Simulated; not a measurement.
## Re on a W site in Si₂W

All numbers below come from DFT PBE, scalar-relativistic, plane waves, PAW. Settings: 420 eV cutoff, 6×6×4 k-mesh, shifted by half a step, Gaussian smearing of 0.10 eV, no spin polarisation.

Host crystal, relaxed:

```
CELL_PARAMETERS angstrom
-1.61450 1.61450 3.93341
1.61450 -1.61450 3.93341
1.61450 1.61450 -3.93341
ATOMIC_POSITIONS crystal
Si 0.33457 0.33457 0.00000
Si 0.66543 0.66543 0.00000
W 0.00000 0.00000 0.00000
```

Supercell of 12 atoms, rows in host cell vectors: -1 1 0; -1 -1 -2; -1 -1 0. Atoms relax at the host's cell, keeping the symmetry that the supercell leaves at the site. The cell is small, so energies carry finite-size errors of tenths of an eV. The host is a metal.

Spin–orbit coupling is left out, which can shift energies with elements as heavy as these.

Defect: Re on a W site, charge 0.

Command:

```bash
dft run input.yaml --threads 4 --pin off --max-ram 10240MiB --backend cpu --events-out ev --progress --plain --runs-dir out
```

The input:

```yaml
crystal:
  lattice:
    - [3.2289953156, -3.2289953156, 0.0]
    - [-3.2289953156, -3.2289953156, 0.0]
    - [0.0, 0.0, -7.8668278038]
  atoms:
    - { symbol: Si, position: [0.0, 0.0, 0.6654255942] }
    - { symbol: Si, position: [0.5, 0.0, 0.1654255942] }
    - { symbol: Si, position: [0.5, 0.5, 0.6654255942] }
    - { symbol: Si, position: [0.0, 0.5, 0.1654255942] }
    - { symbol: Si, position: [0.0, 0.0, 0.3345744058] }
    - { symbol: Si, position: [0.5, 0.0, 0.8345744058] }
    - { symbol: Si, position: [0.5, 0.5, 0.3345744058] }
    - { symbol: Si, position: [0.0, 0.5, 0.8345744058] }
    - { symbol: Re, position: [0.0, 0.5, 0.5] }
    - { symbol: W, position: [0.5, 0.5, 0.0] }
    - { symbol: W, position: [0.5, 1.0, 0.5] }
    - { symbol: W, position: [0.0, 1.0, 0.0] }
basis:
  ecutwfc: 420
  xc_grid: 2
kpoints:
  mp_grid: { grid: [6, 6, 4], shift: [0.5, 0.5, 0.5] }
hamiltonian:
  xc: pbe
scf:
  occupations: { method: gaussian, width: 0.1 }
output:
  forces: true
  stress: false
  eigenvalues: true
relax:
  adjacent_minimum: "off"
  f_tol: 0.025
  max_steps: 45
```

From the output:

```
Warning: RAYON_NUM_THREADS=4 ignored (pool sized by the plan → 4); use --threads N
Crystal: 12 atoms, lattice volume = 164.046 Å³
Basis set: ecut = 420 eV, 3187 PW (Γ), exchange–correlation on 64×64×108 points (8 copies of the dense FFT grid, shifted against one another)
Bands: 57, of which v1, the nominal top of the filled ones, is band 45 counted from 1 (44 counted from 0)
Symmetry: 16 space group operations
Space group: P4/mmm (ITA 123), of the structure as read, at distance tolerance 5.5e-5 Å
k-points: 12 of 144
relax step   1: F+E_penalty+E_count = -47112.87330533 eV  Δ(F+E_penalty+E_count) = +0.000e0 eV  max|allowed force component| = 2.065e-1 eV/Å  Δτ_max = 0.0000 Å
relax step   2: F+E_penalty+E_count = -47112.87706783 eV  Δ(F+E_penalty+E_count) = -3.762e-3 eV  max|allowed force component| = 3.229e-2 eV/Å  Δτ_max = 0.0101 Å
relax step   3: F+E_penalty+E_count = -47112.87712761 eV  Δ(F+E_penalty+E_count) = -5.978e-5 eV  max|allowed force component| = 4.575e-3 eV/Å  Δτ_max = 0.0022 Å
SCF converged after 6 iterations
Free energy (F): -47112.877128 eV
E sigma→0 (E₀):  -47112.871554 eV
Fermi energy:    16.777188 eV
```

The relaxation gained 0.00 eV in 3 steps. Time: 21 s on 4 threads of AMD EPYC (Zen 3), with other jobs on the host, peak memory 0.64 GiB.